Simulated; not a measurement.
# WO3 with Sb replacing W: gradients before and after relaxing the atoms

Start: a supercell of WO3 (space group P2_1/c) built from a Materials Project structure (computed, not necessarily an observed phase), with all atoms left at the host's positions.

```
Sb W O
1.0
     7.88707    0.00000    0.00000
     0.00000    7.78109    0.00000
    -0.01334    0.00000    7.53935
Sb W O
1 7 24
Direct
  0.47302 0.28424 0.25478
  0.97302 0.28424 0.25478
  0.02698 0.71576 0.74522
  0.52698 0.71576 0.74522
  0.02698 0.78424 0.24522
  0.52698 0.78424 0.24522
  0.47302 0.21576 0.75478
  0.97302 0.21576 0.75478
  0.49946 0.98661 0.75073
  0.99946 0.98661 0.75073
  0.00054 0.01339 0.24927
  0.50054 0.01339 0.24927
  0.00062 0.74960 0.49843
  0.50062 0.74960 0.49843
  0.25313 0.73014 0.74928
  0.75313 0.73014 0.74928
  0.49946 0.51339 0.25073
  0.99946 0.51339 0.25073
  0.00054 0.48661 0.74927
  0.50054 0.48661 0.74927
  0.00062 0.75040 0.99843
  0.50062 0.75040 0.99843
  0.24687 0.23014 0.75072
  0.74687 0.23014 0.75072
  0.49938 0.24960 0.00157
  0.99938 0.24960 0.00157
  0.25313 0.76986 0.24928
  0.75313 0.76986 0.24928
  0.49938 0.25040 0.50157
  0.99938 0.25040 0.50157
  0.24687 0.26986 0.25072
  0.74687 0.26986 0.25072
```

Atom numbers follow the list; atoms alike are taken as one site, whose name carries the number of the first.

The numbers come from a DFT calculation (PBE, plane waves and PAW, scalar-relativistic, collinear spin, 420 eV cutoff, Γ-centred 3×3×3 k-points, Fermi–Dirac smearing 0.01 eV). Start moments as typed (μB): 1 on each Sb, none on the rest.

The largest force at the start is 5.0 eV/Å. Relaxing the ions at fixed cell moves them by 0.298 Å at most (atom 1, Sb) and 0.100 Å rms.

| site | atom | moved (Å) | first shell before | first shell after | V_zz before (10²¹ V/m²) | η before |
| --- | --- | --- | --- | --- | --- | --- |
| Sb | 1 | 0.298 | 6 O at 1.79–2.16 Å | 6 O at 1.94–2.04 Å | -10.37 | 0.71 |
| W2 | 2 | 0.225 | 6 O at 1.79–2.16 Å | 6 O at 1.80–2.12 Å | 12.81 | 0.72 |
| W4 | 4 | 0.083 | 6 O at 1.79–2.16 Å | 6 O at 1.78–2.19 Å | 14.05 | 0.70 |
| W5 | 5 | 0.057 | 6 O at 1.79–2.16 Å | 6 O at 1.77–2.16 Å | 13.49 | 0.70 |
| W6 | 6 | 0.201 | 6 O at 1.79–2.16 Å | 6 O at 1.78–2.19 Å | 13.28 | 0.64 |
| W7 | 7 | 0.080 | 6 O at 1.79–2.16 Å | 6 O at 1.78–2.20 Å | 13.15 | 0.61 |
| W8 | 8 | 0.054 | 6 O at 1.79–2.16 Å | 6 O at 1.77–2.16 Å | 13.72 | 0.76 |
| O11 | 11 | 0.044 | 2 W at 1.80–2.12 Å, angle 179° | 2 W at 1.79–2.12 Å, angle 174° | 3.15 | 0.36 |
| O12 | 12 | 0.100 | 1 W at 1.80 Å, 1 Sb at 2.12 Å, angle 179° | 1 W at 1.89 Å, 1 Sb at 2.01 Å, angle 175° | 4.61 | 0.58 |
| O17 | 17 | 0.020 | 1 Sb at 1.80 Å, 1 W at 2.12 Å, angle 179° | 1 W at 1.90 Å, 1 Sb at 2.00 Å, angle 174° | 10.10 | 0.23 |
| O19 | 19 | 0.064 | 2 W at 1.80–2.12 Å, angle 179° | 2 W at 1.79–2.13 Å, angle 178° | 3.41 | 0.54 |
| O26 | 26 | 0.036 | 2 W at 1.89–1.94 Å, angle 168° | 2 W at 1.90–1.92 Å, angle 174° | 5.42 | 0.25 |
| O30 | 30 | 0.015 | 2 W at 1.89–1.94 Å, angle 168° | 2 W at 1.90–1.92 Å, angle 173° | 5.46 | 0.23 |
| O31 | 31 | 0.088 | 1 Sb at 1.79 Å, 1 W at 2.16 Å, angle 173° | 1 W at 1.91 Å, 1 Sb at 2.04 Å, angle 175° | 10.09 | 0.17 |
| O32 | 32 | 0.120 | 1 W at 1.79 Å, 1 Sb at 2.16 Å, angle 173° | 1 W at 1.91 Å, 1 Sb at 2.04 Å, angle 176° | 4.06 | 0.34 |

(1) What are V_zz and η after the relaxation?

## Answers

(1) 

```
site  atom  V_zz after  η after  change of V_zz
  Sb     1       -6.78     0.69               –
  W2     2       10.67     0.10               –
  W4     4       18.75     0.93           +4.70
  W5     5       12.58     0.45           -0.91
  W6     6       17.62     0.17           +4.34
  W7     7       -23.5     0.59               –
  W8     8      -17.58     0.79               –
 O11    11        2.22     0.96           -0.93
 O12    12        9.02     0.13           +4.41
 O17    17        9.42     0.10           -0.68
 O19    19       -3.01     0.98               –
 O26    26        4.78     0.16           -0.64
 O30    30        4.77     0.15           -0.69
 O31    31        9.01     0.06           -1.08
 O32    32        9.02     0.08           +4.96
```

The largest change of V_zz along a kept axis is on O32, from 4.06 to 9.02. The whole tensor moves most on W2, by 15.64 along its most changed direction. In per cent, |V_zz| changes by -7 to +33 on W, -30 to +122 on O (all sites that start above 2, bar those whose gradient vanishes or changes sign or whose main axis turns by over 40°). Where |V_zz| stays above 0.1 and the axes keep their order, η moves most on O11, from 0.36 to 0.96. On W6, O30, O26 V_xx and V_yy change places (or their axes turn by over 50°), so the two values of η hide a larger change. On W8, W7, W2, Sb, O19 the largest principal value lies along another axis in the second run, so the two V_zz can't be compared directly. The table leaves out 17 of the 32 sites, with |V_zz| up to 13.99; their tensors move by 2.38 at most along any direction. The statements above cover all sites. The electronic state changes along with the positions (absolute moment from 0.4 to 0.1 μB), so the changes aren't those of geometry alone. The host's own positions weren't relaxed first, so part of the change far from the defect can be the host's relaxation.

The defect repeats with the cell of 32 atoms, so it feels its images: sites between two images don't show the values beside a lone defect, and zeros or small values of η there can come from the images' arrangement. O and W carry a gradient in the pure host already, so the values there aren't the defect's effect alone. The defect cell has no gap above 0.1 eV on its mesh, so the values can hang on the smearing and the k-mesh. Without spin–orbit coupling the gradients at and beside W can be off by some per cent, at some sites by more. With these PAW files V_zz is typically within 2 to 3 % of all-electron values, but misses above 10 % occur on Sb. The run lost most of its start moments on Sb; a state with other moments may lie lower.
Before: The neighbours have not yet relaxed around the defect (largest force 5.0 eV/Å), so the values at and beside it are those of a strained start, not of the defect in a real crystal.

Of two timed runs behind this (inputs of 32 atoms), the shorter took 4.7 min of wall time and the longer 21 min, on 4 threads of Arm Neoverse V1. Launch command: `dft run input.yaml --threads 4 --pin off --max-ram 8192MiB --backend cpu --events-out ev --progress --plain --runs-dir out`. The machines were shared, so the times are rough. The program was a development build.
